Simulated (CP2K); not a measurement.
Wanted: the native input for a CP2K 2026.2 run.

* Task: band structure
* Functional: PBEsol
* Potentials or basis: POTENTIAL_UZH Br GTH-PBE-q7; GTH_POTENTIALS Cr GTH-PBE-q14; TZVP-MOLOPT-PBE-GTH, TZVP-MOLOPT-SR-GTH basis
* Density cutoff: 6803 eV
* k mesh: 8 × 8 × 4
* Occupations: fermi-dirac, width 0.0259 eV
* Spin: collinear spin, ferromagnetic start
* Starting moments: [0.0, 0.0, 3.0] μB
* SCF solver: diagonalisation with k points
* Quickstep method: GPW
* EPS_DEFAULT: 1.0E-9
* EPS_SCF: 1.0E-6
* MAX_SCF: 150
* SCF_GUESS: ATOMIC
* k points reduced by the point group: yes
* Mesh centred on Gamma: yes
* CHOLESKY: OFF
* EPS_EIGVAL: 1.0E-7
* MIXING METHOD: PULAY_MIXING
* MIXING ALPHA: 0.4
* NBUFFER: 6
* NGRIDS: 5
* Basis sets: Br TZVP-MOLOPT-PBE-GTH-q7, Cr TZVP-MOLOPT-SR-GTH-q14
* Potentials: Br GTH-PBE-q7 of POTENTIAL_UZH, Cr GTH-PBE-q14 of GTH_POTENTIALS
* MULTIPLICITY of the start: 5
* ADDED_MOS: [15, 19]
* Points a segment of the path (NPOINTS): 6
* Bands added on the path: 6
* REL_CUTOFF (Ry): 60 Ry
* MIXING BETA (1/bohr): 1.5 1/bohr
* CUTOFF of the grids: 500 Ry

Crystal: CrBr2.

```xyz
3
Lattice="4.1684 0.0000 0.0000 2.5597 3.2899 0.0000 -0.6530 -0.3193 6.4659" Properties=species:S:1:pos:R:3 pbc="T T T"
Br    1.8826    0.9205    4.9579
Br    4.1925    2.0500    1.5080
Cr    0.0000    0.0000    0.0000
```

The cell is a database's computed one.

These files were run (other wordings do the same):

crbr2_bands.inp

```
&GLOBAL
  PROJECT crbr2_bands
  RUN_TYPE ENERGY_FORCE
  PRINT_LEVEL LOW
&END GLOBAL
&FORCE_EVAL
  METHOD QS
  STRESS_TENSOR ANALYTICAL
  &DFT
    BASIS_SET_FILE_NAME BASIS_MOLOPT_UZH
    BASIS_SET_FILE_NAME BASIS_MOLOPT_UCL
    POTENTIAL_FILE_NAME POTENTIAL_UZH
    UKS T
    MULTIPLICITY 5
    &MGRID
      CUTOFF 500
      REL_CUTOFF 60
      NGRIDS 5
    &END MGRID
    &QS
      METHOD GPW
      EPS_DEFAULT 1.0E-9
    &END QS
    &KPOINTS
      SCHEME MONKHORST-PACK 8 8 4
      GAMMA_CENTERED T
      SYMMETRY T
      SYMMETRY_BACKEND SPGLIB
    &END KPOINTS
    &SCF
      SCF_GUESS ATOMIC
      EPS_SCF 1.0E-6
      MAX_SCF 150
      ADDED_MOS 15 19
      CHOLESKY OFF
      EPS_EIGVAL 1.0E-7
      &DIAGONALIZATION ON
        ALGORITHM STANDARD
      &END DIAGONALIZATION
      &MIXING ON
        METHOD PULAY_MIXING
        ALPHA 0.4
        BETA 1.5
        NBUFFER 6
      &END MIXING
      &SMEAR ON
        METHOD FERMI_DIRAC
        ELECTRONIC_TEMPERATURE [K] 300.557
      &END SMEAR
    &END SCF
    &XC
      &XC_FUNCTIONAL
        &PBE
          PARAMETRIZATION PBESOL
        &END PBE
      &END XC_FUNCTIONAL
    &END XC
    &PRINT
      &KPOINTS ON
      &END KPOINTS
      &MULLIKEN ON
      &END MULLIKEN
      &MO ON
        ENERGIES T
        OCCUPATION_NUMBERS T
        &EACH
          QS_SCF 0
        &END EACH
        ADD_LAST NUMERIC
      &END MO
      &BAND_STRUCTURE
        FILE_NAME bands.bs
        ADDED_MOS 6
        &KPOINT_SET
          UNITS B_VECTOR
          NPOINTS 6
          SPECIAL_POINT GAMMA 0.00000000 0.00000000 0.00000000
          SPECIAL_POINT Y -0.50000000 -0.50000000 1.00000000
          SPECIAL_POINT F -0.25593462 -0.25593462 1.35557557
          SPECIAL_POINT L -0.50000000 -0.50000000 0.50000000
          SPECIAL_POINT I -0.30274699 -0.69725301 0.50000000
        &END KPOINT_SET
        &KPOINT_SET
          UNITS B_VECTOR
          NPOINTS 6
          SPECIAL_POINT I1 0.30274699 -0.30274699 -0.50000000
          SPECIAL_POINT Z 0.00000000 0.00000000 -0.50000000
          SPECIAL_POINT F1 -0.74406538 -0.74406538 -0.35557557
        &END KPOINT_SET
        &KPOINT_SET
          UNITS B_VECTOR
          NPOINTS 6
          SPECIAL_POINT Y -0.50000000 -0.50000000 1.00000000
          SPECIAL_POINT X1 -0.37515754 -0.62484246 1.00000000
        &END KPOINT_SET
        &KPOINT_SET
          UNITS B_VECTOR
          NPOINTS 6
          SPECIAL_POINT X 0.37515754 -0.37515754 0.00000000
          SPECIAL_POINT GAMMA 0.00000000 0.00000000 0.00000000
          SPECIAL_POINT N 0.00000000 -0.50000000 0.50000000
        &END KPOINT_SET
        &KPOINT_SET
          UNITS B_VECTOR
          NPOINTS 6
          SPECIAL_POINT M 0.00000000 -0.50000000 0.00000000
          SPECIAL_POINT GAMMA 0.00000000 0.00000000 0.00000000
        &END KPOINT_SET
      &END BAND_STRUCTURE
    &END PRINT
  &END DFT
  &SUBSYS
    &CELL
      A 4.1683699851 0.0000000000 0.0000000000
      B 2.5597016447 3.2898686634 0.0000000000
      C -0.6529654130 -0.3192847176 6.4659460000
      PERIODIC XYZ
    &END CELL
    &COORD
      Br  1.8825823055 0.9205384357 4.9579063463
      Br  4.1925239113 2.0500455101 1.5080396537
      Cr  0.0000000000 0.0000000000 0.0000000000
    &END COORD
    &KIND Br
      BASIS_SET TZVP-MOLOPT-PBE-GTH-q7
      POTENTIAL GTH-PBE-q7
    &END KIND
    &KIND Cr
      BASIS_SET TZVP-MOLOPT-SR-GTH-q14
      POTENTIAL GTH-PBE-q14
      POTENTIAL_FILE_NAME GTH_POTENTIALS
      MAGNETIZATION 3.0
    &END KIND
    &PRINT
      &ATOMIC_COORDINATES ON
      &END ATOMIC_COORDINATES
      &CELL ON
      &END CELL
    &END PRINT
  &END SUBSYS
  &PRINT
    &FORCES ON
    &END FORCES
    &STRESS_TENSOR ON
    &END STRESS_TENSOR
  &END PRINT
&END FORCE_EVAL
```

Potentials or basis: POTENTIAL_UZH Br GTH-PBE-q7; GTH_POTENTIALS Cr GTH-PBE-q14; TZVP-MOLOPT-PBE-GTH, TZVP-MOLOPT-SR-GTH basis.

Command:

```bash
$ OMP_NUM_THREADS=1 cp2k.psmp -i crbr2_bands.inp -o crbr2_bands.out
```

It gave:

```json
{"Pressure": "-1.9 GPa", "Largest force": "0.258 eV/Å", "Net moment": "4.00 μB per cell", "Absolute moment": "4.23 μB per cell", "Site moments": "Br -0.09; Cr +4.19 μB", "Mulliken charges": "Br -0.05; Cr +0.10 e"}
```

Caveat: Mulliken charges move with the basis; the potentials were made for another functional, which shifts forces and pressure; this functional lacks dispersion, which binds the layers, so the pressure and a relaxed spacing across them are unreliable; the basis of atomic orbitals isn't converged, which shifts pressures, moduli and gaps.

Wall time 53 s on 1 thread of Arm Neoverse V1, on a shared host, peak memory 0.5 GiB.
